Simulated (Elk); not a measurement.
**GaFe3 (Fm-3m): Fourier components of the computed spin density**

```
Ga Fe
1.0
     0.00000    2.89159    2.89159
     2.89159    0.00000    2.89159
     2.89159    2.89159    0.00000
Ga Fe
1 3
Direct
  0.00000 0.00000 0.00000
  0.50000 0.50000 0.50000
  0.75000 0.75000 0.75000
  0.25000 0.25000 0.25000
```

The geometry is a structure from the Materials Project, held fixed and not relaxed.

Settings: LDA, 7×7×7 k mesh, Fermi–Dirac smearing of 0.03 eV. Elk is version 11.2.3 with local patches, all-electron APW+lo. Site moments are integrated in spheres about the atoms. Seed fields start moments on Fe2↑, Fe3↑, Fe4↑.

Site moments (μB): Ga1 -0.06, Fe2 2.43, Fe3 1.85, Fe4 1.85. Cell moment 5.99 μB.

F_M is the Fourier component of the spin density over the cell (no orbital part, no thermal factor), F_c that of the electron density; indices refer to the reciprocal vectors of the cell shown.

```csv
h k l,equivalent reflections,sin θ/λ (1/Å),size of F_M (μB/cell),size of F_c (e/cell)
0 0 0,1,0.000,5.986,109.00
1 1 1,8,0.150,2.066,4.81
0 -1 -1,6,0.173,1.030,4.77
1 2 1,12,0.245,3.849,78.42
0 -1 -2,24,0.287,1.299,4.75
-2 0 0,8,0.299,0.637,4.72
2 2 0,6,0.346,2.461,65.60
-3 -1 -1,24,0.377,0.756,4.44
-1 1 2,24,0.387,0.379,4.44
2 3 3,24,0.424,1.567,57.18
3 1 3,24,0.449,0.602,4.20
0 0 3,8,0.449,0.502,4.13
0 -2 2,12,0.489,1.064,50.91
-4 -1 -2,48,0.511,0.373,3.80
-1 3 0,24,0.519,0.222,3.78
3 3 0,6,0.519,0.110,3.75
-4 -1 -3,24,0.547,0.823,46.05
4 1 0,24,0.567,0.226,3.43
4 2 0,24,0.573,0.112,3.41
4 0 0,8,0.599,0.436,42.46
0 3 4,24,0.617,0.268,3.15
-3 2 0,24,0.617,0.158,3.10
3 5 2,24,0.623,0.096,3.08
-1 -5 -2,48,0.647,0.327,39.49
1 0 -4,24,0.664,0.050,2.75
4 -1 2,48,0.664,0.162,2.82
0 -4 -4,6,0.692,0.378,37.02
-2 -2 3,24,0.708,0.063,2.50
-5 -4 -5,24,0.713,0.084,2.50
4 -1 3,24,0.713,0.017,2.48
3 0 -3,12,0.734,0.123,35.21
3 0 5,24,0.734,0.222,35.15
-2 4 1,48,0.749,0.030,2.25
-5 -5 -5,8,0.749,0.005,2.25
2 -4 0,24,0.754,0.056,2.24
-2 2 -4,24,0.773,0.119,33.58
```

Elk makes no search for lower states. The magnetic state is the one that this cell and start allow. It needn't be the compound's measured order, which may need a larger cell or be absent.

The Elk run behind this (4 atoms in its input) took 2.6 min of wall time on 2 threads of Arm Neoverse N1. Command: `OMP_NUM_THREADS=2 elk`. The host was shared with other jobs, which can slow a run.
